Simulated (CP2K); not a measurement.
A run of CP2K 2026.2 is set up as follows.

File sio2_scf.inp:

```
&GLOBAL
  PROJECT sio2_scf
  RUN_TYPE ENERGY_FORCE
  PRINT_LEVEL LOW
&END GLOBAL
&FORCE_EVAL
  METHOD QS
  STRESS_TENSOR ANALYTICAL
  &DFT
    BASIS_SET_FILE_NAME BASIS_MOLOPT_UZH
    POTENTIAL_FILE_NAME POTENTIAL_UZH
    &MGRID
      CUTOFF 850
      REL_CUTOFF 60
      NGRIDS 5
    &END MGRID
    &QS
      METHOD GPW
      EPS_DEFAULT 1.0E-9
    &END QS
    &KPOINTS
      SCHEME MONKHORST-PACK 5 5 5
      GAMMA_CENTERED T
      SYMMETRY T
      SYMMETRY_BACKEND SPGLIB
    &END KPOINTS
    &SCF
      SCF_GUESS ATOMIC
      EPS_SCF 1.0E-6
      MAX_SCF 100
      ADDED_MOS 30
      CHOLESKY OFF
      EPS_EIGVAL 1.0E-7
      &DIAGONALIZATION ON
        ALGORITHM STANDARD
      &END DIAGONALIZATION
      &MIXING ON
        METHOD BROYDEN_MIXING
        ALPHA 0.4
        BETA 1.5
        NBUFFER 8
      &END MIXING
      &SMEAR ON
        METHOD FERMI_DIRAC
        ELECTRONIC_TEMPERATURE [K] 580.226
      &END SMEAR
    &END SCF
    &XC
      &XC_FUNCTIONAL
        &LDA_X
        &END LDA_X
        &LDA_C_PW
        &END LDA_C_PW
      &END XC_FUNCTIONAL
    &END XC
    &PRINT
      &KPOINTS ON
      &END KPOINTS
      &MULLIKEN ON
      &END MULLIKEN
      &MO ON
        ENERGIES T
        OCCUPATION_NUMBERS T
        &EACH
          QS_SCF 0
        &END EACH
        ADD_LAST NUMERIC
      &END MO
    &END PRINT
  &END DFT
  &SUBSYS
    &CELL
      ABC 6.9332920330 6.9332920330 6.9332920330
      ALPHA_BETA_GAMMA 85.0797004509 109.9560682987 138.1136292492
      PERIODIC XYZ
    &END CELL
    &COORD
      SCALED
      Si  0.1434000000 0.8981700000 0.0415700000
      Si  0.8566000000 0.1018300000 0.9584300000
      Si  0.1434000000 0.6018300000 0.7452300000
      Si  0.8566000000 0.3981700000 0.2547700000
      O   0.9056900000 0.9056900000 0.0000000000
      O   0.9056900000 0.4056900000 0.5000000000
      O   0.0339000000 0.7084300000 0.8254700000
      O   0.8829600000 0.2084300000 0.1745300000
      O   0.1246400000 0.7359000000 0.2300800000
      O   0.5058200000 0.8945600000 0.7699200000
      O   0.1246400000 0.3945600000 0.8887400000
      O   0.5058200000 0.2359000000 0.1112600000
    &END COORD
    &KIND Si
      BASIS_SET DZVP-MOLOPT-PBE-GTH-q4
      POTENTIAL GTH-PBE-q4
    &END KIND
    &KIND O
      BASIS_SET DZVP-MOLOPT-PBE-GTH-q6
      POTENTIAL GTH-PBE-q6
    &END KIND
    &PRINT
      &ATOMIC_COORDINATES ON
      &END ATOMIC_COORDINATES
      &CELL ON
      &END CELL
      &SYMMETRY ON
      &END SYMMETRY
    &END PRINT
  &END SUBSYS
  &PRINT
    &FORCES ON
    &END FORCES
    &STRESS_TENSOR ON
    &END STRESS_TENSOR
  &END PRINT
&END FORCE_EVAL
```

Potentials or basis: POTENTIAL_UZH Si GTH-PBE-q4, O GTH-PBE-q6; DZVP-MOLOPT-PBE-GTH basis.

Run with:

```console
$ OMP_NUM_THREADS=1 mpirun -n 2 cp2k.psmp -i sio2_scf.inp -o sio2_scf.out
```

Q: Estimate the largest force.

A: 0.415 eV/Å.

Q: Predict the band gap on the k mesh.

A: 6.35 eV, indirect (least direct gap 6.63 eV).

Stress tensor (GPa, compression positive):
```
 2.31 -0.25  0.25
-0.25  1.75 -0.10
 0.25 -0.10  2.55
```

Caveat: the potentials were made for another functional, which shifts forces and pressure; an odd mesh through Γ misses points on the zone boundary, where band edges often lie; the basis of atomic orbitals isn't converged, which shifts pressures, moduli and gaps.

The LDA single point behind this (12 atoms in its input) took 63 s on 2 MPI ranks of Arm Neoverse V1. The host was shared, so the time is rough.
